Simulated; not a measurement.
A plane-wave DFT run (scalar-relativistic PAW potentials unless the input names others): input and command.

```yaml
crystal:
  lattice:
    - [4.0363944497, 0.0, 0.0]
    - [-2.0181972249, 3.4956201332, 0.0]
    - [0.0, 0.0, 32.6639201529]
  atoms:
    - { symbol: Se, position: [0.0, 0.0, 0.2602259606] }
    - { symbol: In, position: [0.6666666667, 0.3333333333, 0.2994959592] }
    - { symbol: In, position: [0.6666666667, 0.3333333333, 0.3850072874] }
    - { symbol: Se, position: [0.0, 0.0, 0.4243396077] }
    - { symbol: Se, position: [0.6666666667, 0.3333333333, 0.513190776] }
    - { symbol: In, position: [0.3333333333, 0.6666666667, 0.5529289379] }
    - { symbol: In, position: [0.3333333333, 0.6666666667, 0.6394025143] }
    - { symbol: Se, position: [0.6666666667, 0.3333333333, 0.7360500941] }
    - { symbol: Ti, position: [0.0, 0.0, 0.704282589], spin: 2.0 }
basis:
  ecutwfc: 420
kpoints:
  mp_grid: { grid: [3, 3, 1] }
hamiltonian:
  xc: pbe
  dispersion: d3bj
scf:
  occupations: { method: gaussian, width: 0.05 }
  algorithm: density_mixing
output:
  forces: true
  eigenvalues: true
magnetization:
  spin_polarized: true
efield:
  axis: 3
  dipole_correction: true
  ramp_width: 0.04
```

```bash
dft run input.yaml --threads 2 --pin off --max-ram 5120MiB --backend cpu --events-out ev --progress --plain --runs-dir out
```

Abridged log:
```
Basis set: ecut = 420 eV, 9013 PW (Γ), exchange–correlation on 54×54×450 points (8 copies of the dense FFT grid, shifted against one another)
Bands: 78, of which v1, the nominal top of the filled ones, is band 64 counted from 1 (63 counted from 0)
Symmetry: 6 space group operations
k-points: 3 of 9 (time reversal used)
SCF iter   1: F=—  HF=-46774.784035 eV  |F-HF|=—  |Δ(HF+E_count)|=         —  Δρ=2.59e-2 (↑2.59e-2 ↓1.79e-2) dr2=5.23e0  dr2_m=1.44e0  M=0.222 μB ∫|m|=0.392 μB  β_m=0.34  ethr=3.10e-3  p=0.000 e·Å  D=3.08e-6 V/Å  ΔV_dip= 0.00 eV  dr2_dipole=3.33e-1  V_vac-E_F(+/−)=5.92/5.92 eV  ⟨swp⟩=7.2  Hψ=1937  notcnv=0
Mixer restart at iter 1: flushing history
efield: sawtooth ramp at fractional position 0.9781 (placed from the atoms, in the widest stretch of the axis that holds none; the zero of the levels goes with the place), width 0.0400; the density the first Hamiltonian is built on has a dipole p = 0.000 e·Å; the dipole correction subtracts the counter field D = 3.08e-6 V/Å, which shifts the + side's vacuum level by  0.00 eV against the − side's; the planar-averaged density in the ramp window peaks in size at 8.8e-6 e/Å³
spin=Collinear: Resta preconditioning applied to the charge; magnetization (m = ρ↑ − ρ↓) channel mixes plain (no charge-response kernel on spin).
SCF iter   2: F=—  HF=-46773.554660 eV  |F-HF|=—  |Δ(HF+E_count)|=    1.23e0  Δρ=1.16e-2 (↑7.58e-3 ↓1.16e-2) dr2=2.20e1  dr2_m=1.42e-1  M=0.885 μB ∫|m|=1.161 μB  β_m=0.28  ethr=3.10e-3  p=0.157 e·Å  D=6.16e-2 V/Å  ΔV_dip=-2.01 eV  dr2_dipole=1.48e1  V_vac-E_F(+/−)=4.84/6.85 eV  ⟨swp⟩=2.2  Hψ=623  notcnv=0  defer=47  recentre
spin=Collinear: LDOS preconditioning applied to the charge; magnetization (m = ρ↑ − ρ↓) channel mixes plain (no charge-response kernel on spin).
density mixer auto → msr1: a metal under ldos (density of states about μ 0.96 of a free-electron gas's, 100 screened modes)
SCF iter   3: F=—  HF=-46773.832083 eV  |F-HF|=—  |Δ(HF+E_count)|=   2.77e-1  Δρ=1.78e-2 (↑1.78e-2 ↓1.35e-2) dr2=1.89e0  dr2_m=8.06e-1  M=0.062 μB ∫|m|=0.287 μB  β_m=0.31  ethr=3.10e-3  p=0.067 e·Å  D=2.62e-2 V/Å  ΔV_dip=-0.86 eV  dr2_dipole=1.35e-1  V_vac-E_F(+/−)=5.34/6.19 eV  ⟨swp⟩=2.0  Hψ=587  notcnv=0  defer=35
SCF iter   4: F=—  HF=-46773.508850 eV  |F-HF|=—  |Δ(HF+E_count)|=   3.23e-1  Δρ=7.32e-3 (↑7.32e-3 ↓6.23e-3) dr2=1.16e0  dr2_m=1.25e-1  M=0.001 μB ∫|m|=0.216 μB  β_m=0.48  ethr=1.48e-3  p=0.081 e·Å  D=3.18e-2 V/Å  ΔV_dip=-1.04 eV  dr2_dipole=3.66e-1  V_vac-E_F(+/−)=4.99/6.02 eV  ⟨swp⟩=2.0  Hψ=575  notcnv=0  defer=35
SCF iter   5: F=—  HF=-46773.368910 eV  |F-HF|=—  |Δ(HF+E_count)|=   1.40e-1  Δρ=3.83e-3 (↑3.83e-3 ↓2.32e-3) dr2=5.24e-1  dr2_m=3.44e-2  M= 0.000 μB ∫|m|=0.103 μB  β_m=0.54  ethr=9.03e-4  p=0.086 e·Å  D=3.39e-2 V/Å  ΔV_dip=-1.11 eV  dr2_dipole=3.93e-1  V_vac-E_F(+/−)=4.58/5.69 eV  ⟨swp⟩=2.0  Hψ=599  notcnv=0  defer=34
SCF iter   6: F=—  HF=-46773.334616 eV  |F-HF|=—  |Δ(HF+E_count)|=   3.43e-2  Δρ=1.03e-3 (↑1.03e-3 ↓7.09e-4) dr2=1.23e-1  dr2_m=2.09e-3  M=-0.002 μB ∫|m|=0.069 μB  β_m=0.74  ethr=4.09e-4  p=0.051 e·Å  D=1.99e-2 V/Å  ΔV_dip=-0.65 eV  dr2_dipole=8.26e-2  V_vac-E_F(+/−)=4.81/5.46 eV  ⟨swp⟩=2.0  Hψ=584  notcnv=0  defer=36
SCF iter   7: F=—  HF=-46773.330610 eV  |F-HF|=—  |Δ(HF+E_count)|=   4.01e-3  Δρ=4.82e-4 (↑4.82e-4 ↓4.07e-4) dr2=3.82e-2  dr2_m=1.69e-4  M=0.010 μB ∫|m|=0.032 μB  β_m=0.74  ethr=9.64e-5  p=0.031 e·Å  D=1.23e-2 V/Å  ΔV_dip=-0.40 eV  dr2_dipole=2.37e-2  V_vac-E_F(+/−)=4.89/5.29 eV  ⟨swp⟩=2.0  Hψ=490  notcnv=0  defer=36
SCF iter   8: F=—  HF=-46773.329506 eV  |F-HF|=—  |Δ(HF+E_count)|=   1.10e-3  Δρ=2.45e-4 (↑2.01e-4 ↓2.45e-4) dr2=7.47e-3  dr2_m=4.55e-5  M= 0.000 μB ∫|m|=0.027 μB  β_m=0.71  ethr=2.99e-5  p=0.036 e·Å  D=1.42e-2 V/Å  ΔV_dip=-0.46 eV  dr2_dipole=4.23e-3  V_vac-E_F(+/−)=4.88/5.34 eV  ⟨swp⟩=1.7  Hψ=544  notcnv=0  defer=34
   ...
SCF iter  38: F=-46773.329806 eV  HF=-46773.329807 eV  |F-HF|=1.02e-6  |Δ(HF+E_count)|=   1.55e-6  Δρ=1.84e-5 (↑1.53e-5 ↓1.84e-5) dr2=4.08e-6  dr2_m=9.19e-7  M=-0.171 μB ∫|m|=0.180 μB  β_m=0.82  ethr=2.10e-10  p=0.041 e·Å  D=1.61e-2 V/Å  ΔV_dip=-0.53 eV  dr2_dipole=7.84e-7  V_vac-E_F(+/−)=4.85/5.38 eV  ⟨swp⟩=3.0  Hψ=925  notcnv=0  defer=34
SCF iter  39: F=-46773.329806 eV  HF=-46773.329809 eV  |F-HF|=3.22e-6  |Δ(HF+E_count)|=   2.07e-6  Δρ=2.66e-5 (↑2.57e-5 ↓2.66e-5) dr2=2.88e-6  dr2_m=2.78e-6  M=-0.166 μB ∫|m|=0.175 μB  β_m=0.71  ethr=2.10e-10  p=0.041 e·Å  D=1.60e-2 V/Å  ΔV_dip=-0.52 eV  dr2_dipole=1.39e-6  V_vac-E_F(+/−)=4.85/5.38 eV  ⟨swp⟩=3.0  Hψ=977  notcnv=0  defer=34
SCF iter  40: F=-46773.329807 eV  HF=-46773.329809 eV  |F-HF|=1.83e-6  |Δ(HF+E_count)|=   2.15e-7  Δρ=2.25e-5 (↑2.25e-5 ↓2.14e-5) dr2=1.68e-6  dr2_m=2.02e-6  M=-0.166 μB ∫|m|=0.176 μB  β_m=0.70  ethr=2.10e-10  p=0.041 e·Å  D=1.60e-2 V/Å  ΔV_dip=-0.52 eV  dr2_dipole=1.12e-6  V_vac-E_F(+/−)=4.85/5.38 eV  ⟨swp⟩=2.3  Hψ=866  notcnv=0  defer=34
SCF iter  41: F=-46773.329811 eV  HF=-46773.329811 eV  |F-HF|=2.55e-7  |Δ(HF+E_count)|=   2.03e-6  Δρ=1.00e-5 (↑9.96e-6 ↓1.00e-5) dr2=3.37e-7  dr2_m=4.19e-7  M=-0.168 μB ∫|m|=0.178 μB  β_m=0.68  ethr=2.10e-10  p=0.041 e·Å  D=1.60e-2 V/Å  ΔV_dip=-0.52 eV  dr2_dipole=2.04e-7  V_vac-E_F(+/−)=4.85/5.38 eV  ⟨swp⟩=3.0  Hψ=886  notcnv=0  defer=34
SCF iter  42: F=-46773.329812 eV  HF=-46773.329812 eV  |F-HF|=1.81e-9  |Δ(HF+E_count)|=   6.76e-7  Δρ=1.21e-6 (↑1.21e-6 ↓8.99e-7) dr2=1.13e-8  dr2_m=3.97e-9  M=-0.170 μB ∫|m|=0.180 μB  β_m=0.84  ethr=2.10e-10  p=0.041 e·Å  D=1.61e-2 V/Å  ΔV_dip=-0.52 eV  dr2_dipole=4.79e-13  V_vac-E_F(+/−)=4.85/5.38 eV  ⟨swp⟩=2.7  Hψ=857  notcnv=0  defer=34
SCF iter  43: F=-46773.329812 eV  HF=-46773.329812 eV  |F-HF|=4.63e-9  |Δ(HF+E_count)|=  7.28e-12  Δρ=8.60e-7 (↑8.60e-7 ↓7.63e-7) dr2=1.09e-8  dr2_m=2.20e-9  M=-0.170 μB ∫|m|=0.180 μB  β_m=0.92  ethr=8.85e-12  p=0.041 e·Å  D=1.61e-2 V/Å  ΔV_dip=-0.52 eV  dr2_dipole=2.04e-9  V_vac-E_F(+/−)=4.85/5.38 eV  ⟨swp⟩=2.3  Hψ=854  notcnv=0  defer=34
SCF iter  44: F=-46773.329812 eV  HF=-46773.329812 eV  |F-HF|=9.53e-10  |Δ(HF+E_count)|=   8.03e-9  Δρ=3.01e-7 (↑3.01e-7 ↓3.00e-7) dr2=3.03e-9  dr2_m=2.41e-10  M=-0.170 μB ∫|m|=0.180 μB  β_m=0.81  ethr=8.52e-12  p=0.041 e·Å  D=1.61e-2 V/Å  ΔV_dip=-0.52 eV  dr2_dipole=1.76e-10  V_vac-E_F(+/−)=4.85/5.38 eV  ⟨swp⟩=2.0  Hψ=637  notcnv=0  defer=34
SCF iter  45: F=-46773.329812 eV  HF=-46773.329812 eV  |F-HF|=5.26e-9  |Δ(HF+E_count)|=   1.58e-9  Δρ=2.25e-7 (↑2.13e-7 ↓2.25e-7) dr2=3.66e-9  dr2_m=6.64e-11  M=-0.170 μB ∫|m|=0.180 μB  ethr=2.37e-12  p=0.041 e·Å  D=1.61e-2 V/Å  ΔV_dip=-0.52 eV  dr2_dipole=2.16e-9  V_vac-E_F(+/−)=4.85/5.38 eV  ⟨swp⟩=10.3  Hψ=1847  notcnv=0
SCF 1 converged in 45 iterations: F = -46773.329812 eV  dr2 = 3.66e-9
at 10 of the mixer's solves, the last at iteration 34, it left a direction of its history that read negative out of its fit and stepped the other way along it
SCF converged after 45 iterations
Magnetization: -0.1701 μB (63.9149 up, 64.0851 down)
Absolute magnetization: 0.1792 μB (∫|ρ↑−ρ↓|, with the PAW one-centre terms)
Spin contamination: 0.0007 ħ² per cell (⟨S²⟩ above its minimum at these occupations)
Per-site moments (μB) at R_I (Å): [(-0.00630066, 1.09729474), (-0.00136488, 1.09729474), (-0.00093998, 1.09769990), (-0.00359853, 1.09769990), (-0.02182092, 1.10035034), (-0.00714078, 1.10035034), (-0.01137335, 1.16513347), (0.00044453, 1.05228312), (-0.03911757, 1.05228312)]
Free energy (F): -46773.329812 eV
Harris-Foulkes:  -46773.329812 eV  (|F-HF|=5.26e-9)
Internal energy: -46773.320291 eV  (E = F + TS)
E sigma→0 (E₀):  -46773.325052 eV
Entropy (-TS):   -0.009521 eV (-1.058 meV/atom)
Fermi energy:    1.774992 eV
Dipole field:    D = 0.016111 V/Å  (p = 0.041034 e·Å, saw-weighted, corrected)
Work function:   Φ+ = 4.8510 eV   Φ− = 5.3773 eV
Levels:          The Fermi level and band energies are counted from a zero that moves with the ramp; work functions are not
  E_disp       = -2.433928  (pairwise vdW)
--- Forces (eV/Å), atoms counted from 1 ---
  atom   1  Se     0.00000000     0.00000000    -0.01391747
  atom   2  In     0.00000000     0.00000000     0.03064951
  atom   3  In     0.00000000     0.00000000     0.07633148
  atom   4  Se     0.00000000     0.00000000     0.00544321
  atom   5  Se     0.00000000     0.00000000    -0.05073660
  atom   6  In     0.00000000     0.00000000     0.03557571
  atom   7  In     0.00000000     0.00000000     0.19411395
  atom   8  Se     0.00000000     0.00000000     0.13864492
  atom   9  Ti     0.00000000     0.00000000    -0.41609472
```

Apart from outputs, empty bands and the relaxation, which only the reference makes, the input differs from a reference run on usual settings in scf.algorithm: not typed → "density_mixing"; kpoints.mp_grid.grid: [9, 9, 1] → [3, 3, 1]. The reference, at the same geometry, ended its own course with largest force 0.042 eV/Å, no gap on the mesh. This run converged in 45 SCF iterations with an energy at zero smearing 43.87 meV/atom above the reference's, largest force 0.416 eV/Å, no gap on the mesh. Its k mesh is looser than usual, and the result moved.

The run took 40 s on 2 threads of Intel(R) Xeon(R) Platinum 8488C (Sapphire Rapids) (shared host), peak memory 0.91 GiB.